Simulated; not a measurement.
KF: 15 steps of 3.0 fs from 500 K

Computed with DFT, PBE, all-electron LAPW, scalar-relativistic.

Command: `dft run input.yaml --threads 2 --pin off --max-ram 4096MiB --backend cpu --events-out ev --progress --plain --runs-dir out` The run took 110 s on 2 threads of AMD EPYC 9R45 96-Core Processor (Zen 5), on a shared host, peak memory 0.48 GiB.

```yaml
crystal:
  lattice:
    - [0.0, 5.3437, 5.3437]
    - [2.67185, 0.0, 2.67185]
    - [2.67185, 2.67185, 0.0]
  atoms:
    - { symbol: K, position: [0.0, 0.0, 0.0] }
    - { symbol: K, position: [0.5, 0.0, 0.0] }
    - { symbol: F, position: [0.25, 0.5, 0.5] }
    - { symbol: F, position: [0.75, 0.5, 0.5] }
kpoints:
  mp_grid: { grid: [3, 6, 6] }
scf:
  occupations: { method: fermi_dirac, width: 0.08 }
hamiltonian:
  xc: pbe
  pseudopotentials: { kind: all_electron, lapw: { basis_error: 0.001 } }
output:
  forces: true
  stress: true
md:
  timestep: 3.0
  n_steps: 15
  ensemble: nve
  temperature: 500
  initial_velocities: maxwell_boltzmann
  seed: 796584
```

The cell comes from COD entry 1010978, which wasn't checked; take it as a given geometry.

Each frame lists Cartesian positions (Å) and forces (eV/Å). Free energies count from the first step, -38212.0993 eV.

Step 0 (t = 0.0 fs): E = 0.0 meV, T = 500 K, conserved energy 0.0 meV

```
K     0.0000    0.0000    0.0000     0.000   0.000   0.000
K     0.0000    2.6719    2.6719     0.000   0.000   0.000
F     2.6719    2.6719    2.6719     0.000   0.000   0.000
F     2.6719    5.3437    5.3437     0.000   0.000   0.000
```

Step 1 (t = 3.0 fs): E = +2.2 meV, T = 494 K, conserved energy 0.0 meV

```
K     0.0069    0.0006   -0.0083    -0.026   0.017   0.038
K    -0.0123    2.6732    2.6783     0.055  -0.026  -0.031
F     2.6607    2.6597    2.6858     0.036   0.009  -0.044
F     2.6941    5.3519    5.3336    -0.066   0.000   0.037
```

Step 2 (t = 6.0 fs): E = +8.7 meV, T = 478 K, conserved energy 0.0 meV

```
K     0.0137    0.0012   -0.0166    -0.051   0.033   0.074
K    -0.0244    2.6745    2.6847     0.117  -0.052  -0.062
F     2.6497    2.6476    2.6996     0.070   0.018  -0.086
F     2.7161    5.3600    5.3236    -0.136   0.001   0.074
```

Step 3 (t = 9.0 fs): E = +19.6 meV, T = 450 K, conserved energy 0.0 meV

```
K     0.0203    0.0019   -0.0246    -0.075   0.049   0.107
K    -0.0363    2.6757    2.6909     0.185  -0.076  -0.093
F     2.6390    2.6355    2.7130     0.102   0.027  -0.124
F     2.7375    5.3682    5.3140    -0.211   0.000   0.110
```

Step 4 (t = 12.0 fs): E = +34.0 meV, T = 413 K, conserved energy +0.1 meV

```
K     0.0269    0.0027   -0.0325    -0.098   0.063   0.136
K    -0.0478    2.6767    2.6969     0.257  -0.099  -0.123
F     2.6288    2.6236    2.7259     0.130   0.037  -0.158
F     2.7578    5.3764    5.3049    -0.289  -0.001   0.145
```

Step 5 (t = 15.0 fs): E = +51.4 meV, T = 368 K, conserved energy +0.1 meV

```
K     0.0332    0.0036   -0.0400    -0.119   0.075   0.163
K    -0.0587    2.6775    2.7027     0.333  -0.120  -0.152
F     2.6192    2.6119    2.7380     0.155   0.048  -0.189
F     2.7769    5.3846    5.2964    -0.369  -0.003   0.177
```

Step 6 (t = 18.0 fs): E = +71.3 meV, T = 318 K, conserved energy +0.2 meV

```
K     0.0392    0.0047   -0.0472    -0.139   0.086   0.187
K    -0.0688    2.6781    2.7081     0.411  -0.140  -0.178
F     2.6103    2.6004    2.7492     0.177   0.060  -0.215
F     2.7943    5.3927    5.2888    -0.448  -0.006   0.206
```

Step 7 (t = 21.0 fs): E = +92.1 meV, T = 265 K, conserved energy +0.3 meV

```
K     0.0449    0.0060   -0.0539    -0.157   0.094   0.208
K    -0.0781    2.6783    2.7131     0.487  -0.158  -0.201
F     2.6022    2.5891    2.7595     0.194   0.073  -0.237
F     2.8096    5.4009    5.2821    -0.524  -0.010   0.230
```

Step 8 (t = 24.0 fs): E = +112.7 meV, T = 212 K, conserved energy +0.3 meV

```
K     0.0503    0.0075   -0.0602    -0.173   0.101   0.226
K    -0.0862    2.6782    2.7177     0.558  -0.174  -0.222
F     2.5950    2.5782    2.7687     0.208   0.089  -0.254
F     2.8225    5.4090    5.2764    -0.593  -0.016   0.249
```

Step 9 (t = 27.0 fs): E = +131.8 meV, T = 163 K, conserved energy +0.4 meV

```
K     0.0553    0.0092   -0.0660    -0.187   0.104   0.242
K    -0.0931    2.6777    2.7218     0.620  -0.188  -0.239
F     2.5888    2.5677    2.7767     0.218   0.107  -0.266
F     2.8328    5.4170    5.2719    -0.651  -0.023   0.264
```

Step 10 (t = 30.0 fs): E = +148.2 meV, T = 121 K, conserved energy +0.5 meV

```
K     0.0599    0.0112   -0.0713    -0.199   0.105   0.255
K    -0.0987    2.6767    2.7254     0.670  -0.199  -0.253
F     2.5835    2.5576    2.7835     0.224   0.127  -0.274
F     2.8400    5.4249    5.2686    -0.694  -0.032   0.273
```

Step 11 (t = 33.0 fs): E = +161.0 meV, T = 88 K, conserved energy +0.5 meV

```
K     0.0640    0.0133   -0.0760    -0.208   0.102   0.265
K    -0.1028    2.6754    2.7284     0.702  -0.207  -0.263
F     2.5793    2.5482    2.7891     0.226   0.149  -0.278
F     2.8441    5.4326    5.2665    -0.720  -0.044   0.276
```

Step 12 (t = 36.0 fs): E = +169.2 meV, T = 67 K, conserved energy +0.5 meV

```
K     0.0677    0.0158   -0.0801    -0.216   0.097   0.273
K    -0.1052    2.6735    2.7308     0.717  -0.212  -0.270
F     2.5761    2.5394    2.7933     0.224   0.174  -0.277
F     2.8449    5.4402    5.2657    -0.725  -0.058   0.275
```

Step 13 (t = 39.0 fs): E = +172.6 meV, T = 58 K, conserved energy +0.5 meV

```
K     0.0709    0.0184   -0.0836    -0.221   0.088   0.278
K    -0.1062    2.6712    2.7326     0.712  -0.214  -0.274
F     2.5739    2.5315    2.7964     0.218   0.200  -0.272
F     2.8423    5.4475    5.2662    -0.710  -0.075   0.268
```

Step 14 (t = 42.0 fs): E = +171.4 meV, T = 61 K, conserved energy +0.5 meV

```
K     0.0736    0.0212   -0.0864    -0.224   0.077   0.282
K    -0.1055    2.6685    2.7338     0.688  -0.212  -0.275
F     2.5727    2.5244    2.7981     0.210   0.229  -0.263
F     2.8366    5.4545    5.2678    -0.674  -0.094   0.257
```

Step 15 (t = 45.0 fs): E = +166.3 meV, T = 74 K, conserved energy +0.4 meV

```
K     0.0758    0.0242   -0.0887    -0.226   0.062   0.283
K    -0.1033    2.6652    2.7344     0.648  -0.206  -0.272
F     2.5725    2.5184    2.7987     0.198   0.259  -0.251
F     2.8277    5.4610    5.2707    -0.621  -0.115   0.240
```

Question: What is the mean temperature over the last 8 frames?

Answer: 105 K; so short a run of so small a cell isn't equilibrated.
